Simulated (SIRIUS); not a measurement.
# CsH (Fm-3m) in SIRIUS: further runs, part 2 of 3

SIRIUS 7.12.0.

## Step 3: Equation of state, LDA, 31.10 Å³/atom (volume scaled by 0.96)

The input, sirius.json:

```json
{
  "control": {
    "processing_unit": "cpu",
    "std_evp_solver_name": "lapack",
    "gen_evp_solver_name": "lapack",
    "verbosity": 2,
    "print_forces": false,
    "ortho_rf": true,
    "use_second_variation": true,
    "rmt_max": 3.0,
    "num_bands_to_print": 20,
    "save_wf": true
  },
  "parameters": {
    "electronic_structure_method": "full_potential_lapwlo",
    "xc_functionals": ["XC_LDA_X", "XC_LDA_C_PW"],
    "core_relativity": "dirac",
    "valence_relativity": "iora",
    "num_fv_states": 20,
    "smearing": "fermi_dirac",
    "smearing_width": 0.0018374661,
    "pw_cutoff": 20,
    "gk_cutoff": 3.54,
    "lmax_apw": 10,
    "lmax_rho": 8,
    "lmax_pot": 8,
    "num_mag_dims": 0,
    "auto_rmt": 0,
    "ngridk": [7, 7, 7],
    "shiftk": [0, 0, 0],
    "num_dft_iter": 80,
    "energy_tol": 1e-07,
    "density_tol": 1e-05,
    "use_symmetry": true
  },
  "settings": {"tol_ne": 1e-10},
  "iterative_solver": {"type": "exact"},
  "mixer": {"type": "anderson", "beta": 0.5, "max_history": 8},
  "unit_cell": {
    "lattice_vectors": [[0.0, 5.9430254599, 5.9430254599], [5.9430254599, 0.0, 5.9430254599], [5.9430254599, 5.9430254599, 0.0]],
    "atom_types": ["Cs", "H"],
    "atom_files": {"Cs": "Cs.json", "H": "H.json"},
    "atoms": {"Cs": [[0.0, 0.0, 0.0]], "H": [[0.5, 0.5, 0.5]]}
  }
}
```

The input, Cs.json:

```json
{
  "name": "cesium",
  "symbol": "Cs",
  "number": 55,
  "mass": 132.9054519,
  "rmin": 1e-06,
  "rmt": 2.54,
  "nrmt": 800,
  "rinf": 22.7,
  "core": "1s2s2p3s3p3d4s",
  "valence": [
    {"basis": [{"enu": -0.12, "dme": 0, "n": 0, "auto": 0}, {"enu": -0.12, "dme": 1, "n": 0, "auto": 0}]},
    {"l": 0, "n": 1, "basis": [{"enu": -0.02, "dme": 0, "n": 0, "auto": 0}]},
    {"l": 1, "n": 2, "basis": [{"enu": -0.1792, "dme": 0, "n": 0, "auto": 0}]},
    {"l": 2, "n": 3, "basis": [{"enu": -0.02, "dme": 0, "n": 0, "auto": 0}]},
    {"l": 3, "n": 4, "basis": [{"enu": -0.02, "dme": 0, "n": 0, "auto": 0}]}
  ],
  "lo": [
    {"l": 0, "basis": [{"enu": -0.02, "dme": 0, "n": 0, "auto": 0}, {"enu": -0.02, "dme": 1, "n": 0, "auto": 0}]},
    {
      "l": 0,
      "basis": [{"enu": -0.9246, "dme": 0, "n": 5, "auto": 1}, {"enu": -0.9246, "dme": 1, "n": 5, "auto": 1}]
    },
    {
      "l": 0,
      "basis": [{"enu": -0.9246, "dme": 1, "n": 5, "auto": 1}, {"enu": -0.02, "dme": 0, "n": 0, "auto": 0}]
    },
    {"l": 0, "basis": [{"enu": -0.02, "dme": 0, "n": 0, "auto": 0}, {"enu": 2.46, "dme": 0, "n": 0, "auto": 0}]},
    {
      "l": 1,
      "basis": [{"enu": -0.1792, "dme": 0, "n": 0, "auto": 0}, {"enu": -0.1792, "dme": 1, "n": 0, "auto": 0}]
    },
    {
      "l": 1,
      "basis": [{"enu": -5.8279, "dme": 0, "n": 4, "auto": 1}, {"enu": -5.8279, "dme": 1, "n": 4, "auto": 1}]
    },
    {
      "l": 1,
      "basis": [{"enu": -5.8279, "dme": 1, "n": 4, "auto": 1}, {"enu": -0.1792, "dme": 0, "n": 0, "auto": 0}]
    },
    {
      "l": 1,
      "basis": [{"enu": -0.1792, "dme": 0, "n": 0, "auto": 0}, {"enu": 2.6728, "dme": 0, "n": 0, "auto": 0}]
    },
    {"l": 2, "basis": [{"enu": -0.02, "dme": 0, "n": 0, "auto": 0}, {"enu": -0.02, "dme": 1, "n": 0, "auto": 0}]},
    {
      "l": 2,
      "basis": [{"enu": -2.6703, "dme": 0, "n": 4, "auto": 1}, {"enu": -2.6703, "dme": 1, "n": 4, "auto": 1}]
    },
    {
      "l": 2,
      "basis": [{"enu": -2.6703, "dme": 1, "n": 4, "auto": 1}, {"enu": -0.02, "dme": 0, "n": 0, "auto": 0}]
    },
    {"l": 2, "basis": [{"enu": -0.02, "dme": 0, "n": 0, "auto": 0}, {"enu": 3.204, "dme": 0, "n": 0, "auto": 0}]},
    {"l": 3, "basis": [{"enu": -0.02, "dme": 0, "n": 0, "auto": 0}, {"enu": -0.02, "dme": 1, "n": 0, "auto": 0}]},
    {"l": 3, "basis": [{"enu": -0.02, "dme": 0, "n": 0, "auto": 0}, {"enu": 2.677, "dme": 0, "n": 0, "auto": 0}]}
  ],
  "free_atom": [... radial grid and density of the free atom, the start of the SCF ...]
}
```

The input, H.json:

```json
{
  "name": "hydrogen",
  "symbol": "H",
  "number": 1,
  "mass": 1.00794,
  "rmin": 1e-06,
  "rmt": 1.14,
  "nrmt": 800,
  "rinf": 15.07,
  "core": "",
  "valence": [
    {"basis": [{"enu": -0.12, "dme": 0, "n": 0, "auto": 0}, {"enu": -0.12, "dme": 1, "n": 0, "auto": 0}]},
    {"l": 0, "n": 1, "basis": [{"enu": -0.02, "dme": 0, "n": 0, "auto": 0}]},
    {"l": 1, "n": 2, "basis": [{"enu": -0.02, "dme": 0, "n": 0, "auto": 0}]},
    {"l": 2, "n": 3, "basis": [{"enu": -0.02, "dme": 0, "n": 0, "auto": 0}]},
    {"l": 3, "n": 4, "basis": [{"enu": -0.02, "dme": 0, "n": 0, "auto": 0}]}
  ],
  "lo": [
    {"l": 0, "basis": [{"enu": -0.02, "dme": 0, "n": 0, "auto": 0}, {"enu": -0.02, "dme": 1, "n": 0, "auto": 0}]},
    {"l": 0, "basis": [{"enu": -0.02, "dme": 1, "n": 0, "auto": 0}, {"enu": -0.02, "dme": 2, "n": 0, "auto": 0}]},
    {
      "l": 0,
      "basis": [{"enu": -0.02, "dme": 0, "n": 0, "auto": 0}, {"enu": 9.2136, "dme": 0, "n": 0, "auto": 0}]
    },
    {"l": 1, "basis": [{"enu": -0.02, "dme": 0, "n": 0, "auto": 0}, {"enu": -0.02, "dme": 1, "n": 0, "auto": 0}]},
    {"l": 1, "basis": [{"enu": -0.02, "dme": 1, "n": 0, "auto": 0}, {"enu": -0.02, "dme": 2, "n": 0, "auto": 0}]},
    {
      "l": 1,
      "basis": [{"enu": -0.02, "dme": 0, "n": 0, "auto": 0}, {"enu": 10.5987, "dme": 0, "n": 0, "auto": 0}]
    },
    {"l": 2, "basis": [{"enu": -0.02, "dme": 0, "n": 0, "auto": 0}, {"enu": -0.02, "dme": 1, "n": 0, "auto": 0}]},
    {"l": 2, "basis": [{"enu": -0.02, "dme": 1, "n": 0, "auto": 0}, {"enu": -0.02, "dme": 2, "n": 0, "auto": 0}]},
    {"l": 3, "basis": [{"enu": -0.02, "dme": 0, "n": 0, "auto": 0}, {"enu": -0.02, "dme": 1, "n": 0, "auto": 0}]}
  ],
  "free_atom": [... radial grid and density of the free atom, the start of the SCF ...]
}
```

The input, sirius_start.json:

```json
{
  "control": {
    "processing_unit": "cpu",
    "std_evp_solver_name": "lapack",
    "gen_evp_solver_name": "lapack",
    "verbosity": 1,
    "print_forces": false,
    "ortho_rf": true,
    "use_second_variation": true,
    "rmt_max": 3.0,
    "num_bands_to_print": 20,
    "save_wf": false
  },
  "parameters": {
    "electronic_structure_method": "full_potential_lapwlo",
    "xc_functionals": ["XC_LDA_X", "XC_LDA_C_PW"],
    "core_relativity": "dirac",
    "valence_relativity": "iora",
    "num_fv_states": 20,
    "smearing": "fermi_dirac",
    "smearing_width": 0.0055123983,
    "pw_cutoff": 20,
    "gk_cutoff": 2.83,
    "lmax_apw": 10,
    "lmax_rho": 8,
    "lmax_pot": 8,
    "num_mag_dims": 0,
    "auto_rmt": 0,
    "ngridk": [3, 3, 3],
    "shiftk": [0, 0, 0],
    "num_dft_iter": 30,
    "energy_tol": 0.01,
    "density_tol": 0.05,
    "use_symmetry": true
  },
  "settings": {"tol_ne": 1e-10},
  "iterative_solver": {"type": "exact"},
  "mixer": {"type": "anderson", "beta": 0.5, "max_history": 8},
  "unit_cell": {
    "lattice_vectors": [[0.0, 5.9430254599, 5.9430254599], [5.9430254599, 0.0, 5.9430254599], [5.9430254599, 5.9430254599, 0.0]],
    "atom_types": ["Cs", "H"],
    "atom_files": {"Cs": "Cs.json", "H": "H.json"},
    "atoms": {"Cs": [[0.0, 0.0, 0.0]], "H": [[0.5, 0.5, 0.5]]}
  }
}
```

Potentials or basis: all-electron FP-LAPW, apw+lo standard.

The run is started by

```sh
> OMP_NUM_THREADS=1 sirius.scf --input=sirius_start.json --output=start.json
> OMP_NUM_THREADS=1 sirius.scf --input=sirius.json --output=output.json --task=1
```

It took 44 s on 1 thread of Arm Neoverse V2, shared host; peak memory 0.48 GiB.

Results (log left out):

| Quantity | Value |
| --- | --- |
| Free energy | -211831.6311 eV |
| Band gap on the k mesh | 2.19 eV, direct |
| All electrons inside the program's atomic spheres | Cs 52.43; H 0.48 (radii Cs 2.54, H 1.14 bohr) |

Caveat: spin-orbit coupling is left out, which moves the levels of the heavy elements; an odd mesh through Γ misses points on the zone boundary, where band edges often lie.

## Step 4: Equation of state, LDA, 31.75 Å³/atom (volume scaled by 0.98)

sirius.json: that of step 3 with these lines changed.

```diff
@@ -39,3 +39,3 @@
   "unit_cell": {
-    "lattice_vectors": [[0.0, 5.9430254599, 5.9430254599], [5.9430254599, 0.0, 5.9430254599], [5.9430254599, 5.9430254599, 0.0]],
+    "lattice_vectors": [[0.0, 5.9840131377, 5.9840131377], [5.9840131377, 0.0, 5.9840131377], [5.9840131377, 5.9840131377, 0.0]],
     "atom_types": ["Cs", "H"],
```

Cs.json is that of step 3.

H.json is that of step 3.

sirius_start.json: that of step 3 with these lines changed.

```diff
@@ -39,3 +39,3 @@
   "unit_cell": {
-    "lattice_vectors": [[0.0, 5.9430254599, 5.9430254599], [5.9430254599, 0.0, 5.9430254599], [5.9430254599, 5.9430254599, 0.0]],
+    "lattice_vectors": [[0.0, 5.9840131377, 5.9840131377], [5.9840131377, 0.0, 5.9840131377], [5.9840131377, 5.9840131377, 0.0]],
     "atom_types": ["Cs", "H"],
```

The run is started by

```sh
> OMP_NUM_THREADS=1 sirius.scf --input=sirius_start.json --output=start.json
> OMP_NUM_THREADS=1 sirius.scf --input=sirius.json --output=output.json --task=1
```

It took 45 s on 1 thread of Arm Neoverse V2, shared host; peak memory 0.48 GiB.

It converged, with:

* Free energy: -211831.6225 eV
* Band gap on the k mesh: 2.21 eV, direct
* All electrons inside the program's atomic spheres: Cs 52.43; H 0.48 (radii Cs 2.54, H 1.14 bohr)

Caveat: spin-orbit coupling is left out, which moves the levels of the heavy elements; an odd mesh through Γ misses points on the zone boundary, where band edges often lie.

## Step 5: Equation of state, LDA, 32.40 Å³/atom

sirius.json: that of step 4 with these lines changed.

```diff
@@ -39,3 +39,3 @@
   "unit_cell": {
-    "lattice_vectors": [[0.0, 5.9840131377, 5.9840131377], [5.9840131377, 0.0, 5.9840131377], [5.9840131377, 5.9840131377, 0.0]],
+    "lattice_vectors": [[0.0, 6.0244468853, 6.0244468853], [6.0244468853, 0.0, 6.0244468853], [6.0244468853, 6.0244468853, 0.0]],
     "atom_types": ["Cs", "H"],
```

The input, Cs.json:

```json
{
  "name": "cesium",
  "symbol": "Cs",
  "number": 55,
  "mass": 132.9054519,
  "rmin": 1e-06,
  "rmt": 2.54,
  "nrmt": 800,
  "rinf": 22.7,
  "core": "1s2s2p3s3p3d4s",
  "valence": [
    {"basis": [{"enu": -0.13, "dme": 0, "n": 0, "auto": 0}, {"enu": -0.13, "dme": 1, "n": 0, "auto": 0}]},
    {"l": 0, "n": 1, "basis": [{"enu": -0.03, "dme": 0, "n": 0, "auto": 0}]},
    {"l": 1, "n": 2, "basis": [{"enu": -0.1893, "dme": 0, "n": 0, "auto": 0}]},
    {"l": 2, "n": 3, "basis": [{"enu": -0.03, "dme": 0, "n": 0, "auto": 0}]},
    {"l": 3, "n": 4, "basis": [{"enu": -0.03, "dme": 0, "n": 0, "auto": 0}]}
  ],
  "lo": [
    {"l": 0, "basis": [{"enu": -0.03, "dme": 0, "n": 0, "auto": 0}, {"enu": -0.03, "dme": 1, "n": 0, "auto": 0}]},
    {
      "l": 0,
      "basis": [{"enu": -0.9346, "dme": 0, "n": 5, "auto": 1}, {"enu": -0.9346, "dme": 1, "n": 5, "auto": 1}]
    },
    {
      "l": 0,
      "basis": [{"enu": -0.9346, "dme": 1, "n": 5, "auto": 1}, {"enu": -0.03, "dme": 0, "n": 0, "auto": 0}]
    },
    {"l": 0, "basis": [{"enu": -0.03, "dme": 0, "n": 0, "auto": 0}, {"enu": 2.45, "dme": 0, "n": 0, "auto": 0}]},
    {
      "l": 1,
      "basis": [{"enu": -0.1893, "dme": 0, "n": 0, "auto": 0}, {"enu": -0.1893, "dme": 1, "n": 0, "auto": 0}]
    },
    {
      "l": 1,
      "basis": [{"enu": -5.8379, "dme": 0, "n": 4, "auto": 1}, {"enu": -5.8379, "dme": 1, "n": 4, "auto": 1}]
    },
    {
      "l": 1,
      "basis": [{"enu": -5.8379, "dme": 1, "n": 4, "auto": 1}, {"enu": -0.1893, "dme": 0, "n": 0, "auto": 0}]
    },
    {
      "l": 1,
      "basis": [{"enu": -0.1893, "dme": 0, "n": 0, "auto": 0}, {"enu": 2.6628, "dme": 0, "n": 0, "auto": 0}]
    },
    {"l": 2, "basis": [{"enu": -0.03, "dme": 0, "n": 0, "auto": 0}, {"enu": -0.03, "dme": 1, "n": 0, "auto": 0}]},
    {
      "l": 2,
      "basis": [{"enu": -2.6803, "dme": 0, "n": 4, "auto": 1}, {"enu": -2.6803, "dme": 1, "n": 4, "auto": 1}]
    },
    {
      "l": 2,
      "basis": [{"enu": -2.6803, "dme": 1, "n": 4, "auto": 1}, {"enu": -0.03, "dme": 0, "n": 0, "auto": 0}]
    },
    {"l": 2, "basis": [{"enu": -0.03, "dme": 0, "n": 0, "auto": 0}, {"enu": 3.194, "dme": 0, "n": 0, "auto": 0}]},
    {"l": 3, "basis": [{"enu": -0.03, "dme": 0, "n": 0, "auto": 0}, {"enu": -0.03, "dme": 1, "n": 0, "auto": 0}]},
    {"l": 3, "basis": [{"enu": -0.03, "dme": 0, "n": 0, "auto": 0}, {"enu": 2.667, "dme": 0, "n": 0, "auto": 0}]}
  ],
  "free_atom": [... radial grid and density of the free atom, the start of the SCF ...]
}
```

The input, H.json:

```json
{
  "name": "hydrogen",
  "symbol": "H",
  "number": 1,
  "mass": 1.00794,
  "rmin": 1e-06,
  "rmt": 1.14,
  "nrmt": 800,
  "rinf": 15.07,
  "core": "",
  "valence": [
    {"basis": [{"enu": -0.13, "dme": 0, "n": 0, "auto": 0}, {"enu": -0.13, "dme": 1, "n": 0, "auto": 0}]},
    {"l": 0, "n": 1, "basis": [{"enu": -0.03, "dme": 0, "n": 0, "auto": 0}]},
    {"l": 1, "n": 2, "basis": [{"enu": -0.03, "dme": 0, "n": 0, "auto": 0}]},
    {"l": 2, "n": 3, "basis": [{"enu": -0.03, "dme": 0, "n": 0, "auto": 0}]},
    {"l": 3, "n": 4, "basis": [{"enu": -0.03, "dme": 0, "n": 0, "auto": 0}]}
  ],
  "lo": [
    {"l": 0, "basis": [{"enu": -0.03, "dme": 0, "n": 0, "auto": 0}, {"enu": -0.03, "dme": 1, "n": 0, "auto": 0}]},
    {"l": 0, "basis": [{"enu": -0.03, "dme": 1, "n": 0, "auto": 0}, {"enu": -0.03, "dme": 2, "n": 0, "auto": 0}]},
    {
      "l": 0,
      "basis": [{"enu": -0.03, "dme": 0, "n": 0, "auto": 0}, {"enu": 9.2036, "dme": 0, "n": 0, "auto": 0}]
    },
    {"l": 1, "basis": [{"enu": -0.03, "dme": 0, "n": 0, "auto": 0}, {"enu": -0.03, "dme": 1, "n": 0, "auto": 0}]},
    {"l": 1, "basis": [{"enu": -0.03, "dme": 1, "n": 0, "auto": 0}, {"enu": -0.03, "dme": 2, "n": 0, "auto": 0}]},
    {
      "l": 1,
      "basis": [{"enu": -0.03, "dme": 0, "n": 0, "auto": 0}, {"enu": 10.5887, "dme": 0, "n": 0, "auto": 0}]
    },
    {"l": 2, "basis": [{"enu": -0.03, "dme": 0, "n": 0, "auto": 0}, {"enu": -0.03, "dme": 1, "n": 0, "auto": 0}]},
    {"l": 2, "basis": [{"enu": -0.03, "dme": 1, "n": 0, "auto": 0}, {"enu": -0.03, "dme": 2, "n": 0, "auto": 0}]},
    {"l": 3, "basis": [{"enu": -0.03, "dme": 0, "n": 0, "auto": 0}, {"enu": -0.03, "dme": 1, "n": 0, "auto": 0}]}
  ],
  "free_atom": [... radial grid and density of the free atom, the start of the SCF ...]
}
```

sirius_start.json: that of step 4 with these lines changed.

```diff
@@ -39,3 +39,3 @@
   "unit_cell": {
-    "lattice_vectors": [[0.0, 5.9840131377, 5.9840131377], [5.9840131377, 0.0, 5.9840131377], [5.9840131377, 5.9840131377, 0.0]],
+    "lattice_vectors": [[0.0, 6.0244468853, 6.0244468853], [6.0244468853, 0.0, 6.0244468853], [6.0244468853, 6.0244468853, 0.0]],
     "atom_types": ["Cs", "H"],
```

The run is started by

```sh
> OMP_NUM_THREADS=1 sirius.scf --input=sirius_start.json --output=start.json
> OMP_NUM_THREADS=1 sirius.scf --input=sirius.json --output=output.json --task=1
```

Wall time 45 s (1 thread of Arm Neoverse V2, shared host); peak memory 0.49 GiB.

It converged, with:

* Free energy: -211831.6128 eV
* Band gap on the k mesh: 2.23 eV, direct
* All electrons inside the program's atomic spheres: Cs 52.43; H 0.48 (radii Cs 2.54, H 1.14 bohr)

Caveat: spin-orbit coupling is left out, which moves the levels of the heavy elements; an odd mesh through Γ misses points on the zone boundary, where band edges often lie.

## Step 6: Equation of state, LDA, 33.05 Å³/atom (volume scaled by 1.02)

sirius.json: that of step 5 with these lines changed.

```diff
@@ -39,3 +39,3 @@
   "unit_cell": {
-    "lattice_vectors": [[0.0, 6.0244468853, 6.0244468853], [6.0244468853, 0.0, 6.0244468853], [6.0244468853, 6.0244468853, 0.0]],
+    "lattice_vectors": [[0.0, 6.0643450473, 6.0643450473], [6.0643450473, 0.0, 6.0643450473], [6.0643450473, 6.0643450473, 0.0]],
     "atom_types": ["Cs", "H"],
```

Cs.json is that of step 5.

H.json is that of step 5.

sirius_start.json: that of step 5 with these lines changed.

```diff
@@ -39,3 +39,3 @@
   "unit_cell": {
-    "lattice_vectors": [[0.0, 6.0244468853, 6.0244468853], [6.0244468853, 0.0, 6.0244468853], [6.0244468853, 6.0244468853, 0.0]],
+    "lattice_vectors": [[0.0, 6.0643450473, 6.0643450473], [6.0643450473, 0.0, 6.0643450473], [6.0643450473, 6.0643450473, 0.0]],
     "atom_types": ["Cs", "H"],
```

Potentials or basis: all-electron FP-LAPW, apw+lo standard.

The run is started by

```sh
> OMP_NUM_THREADS=1 sirius.scf --input=sirius_start.json --output=start.json
> OMP_NUM_THREADS=1 sirius.scf --input=sirius.json --output=output.json --task=1
```

Wall time 46 s (1 thread of Arm Neoverse V2, shared host); peak memory 0.49 GiB.

Results (log left out):

| Property | Result |
| --- | --- |
| Free energy | -211831.6023 eV |
| Band gap on the k mesh | 2.25 eV, direct |
| All electrons inside the program's atomic spheres | Cs 52.43; H 0.48 (radii Cs 2.54, H 1.14 bohr) |

Caveat: spin-orbit coupling is left out, which moves the levels of the heavy elements; an odd mesh through Γ misses points on the zone boundary, where band edges often lie.

[end of part 2 of 3]
